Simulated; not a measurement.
## GaSe: single point with PBE

GaSe:

```
CELL_PARAMETERS angstrom
1.88709 1.08951 8.70470
-1.88709 1.08951 8.70470
0.00000 -2.17902 8.70470
ATOMIC_POSITIONS crystal
Se 0.57597 0.57597 0.57597
Se 0.75767 0.75767 0.75767
Ga 0.95354 0.95354 0.95354
Ga 0.04681 0.04681 0.04681
```

Measurements of this composition are mostly on another form, of space group No. 187.

* Program: an electronic-structure code
* Task: single point
* Functional: PBE
* Potentials or basis: built-in PAW
* Cutoff: 420 eV (not typed: the program's choice for these potentials)
* k mesh: 8 × 8 × 8
* Occupations: gaussian, width 0.021 eV
* Spin: no spin polarisation

```yaml
Pressure: 1.9 GPa
Largest_force: 0.279 eV/Å
Band_gap_on_the_k_mesh: 1.34 eV, direct
```

Forces in eV/Å, atoms in the order of the input:
```
Se   0.000  0.000 -0.272
Se   0.000  0.000  0.279
Ga   0.000  0.000  0.062
Ga   0.000  0.000 -0.069
```

Levels at points of the mesh, in eV from the valence-band top:
| k point | band 25 | band 26 | band 27 | band 28 | band 29 | band 30 | band 31 | band 32 | band 33 | band 34 |
| --- | --- | --- | --- | --- | --- | --- | --- | --- | --- | --- |
| (0.00, 0.00, 0.00) | -1.02 | -1.02 | -0.91 | -0.91 | -0.89 | 1.92 | 2.55 | 4.34 | 4.34 | 5.73 |
| (0.00, 0.00, -0.50) | -3.50 | -2.35 | -2.13 | -2.05 | -1.72 | 1.78 | 2.07 | 4.12 | 4.18 | 5.06 |
| (0.00, -0.50, -0.50) | -3.41 | -2.39 | -2.22 | -2.08 | -1.63 | 1.73 | 2.09 | 3.92 | 4.17 | 4.92 |
| (-0.50, -0.50, -0.50) | -1.05 | -1.05 | -0.89 | -0.89 | 0.00 | 1.34 | 2.54 | 4.32 | 4.32 | 5.76 |

Wall time 8.9 s on 2 threads of Intel(R) Xeon(R) Processor @ 2.70GHz, on a shared host, peak memory 0.49 GiB.

A k mesh can miss the band edges.
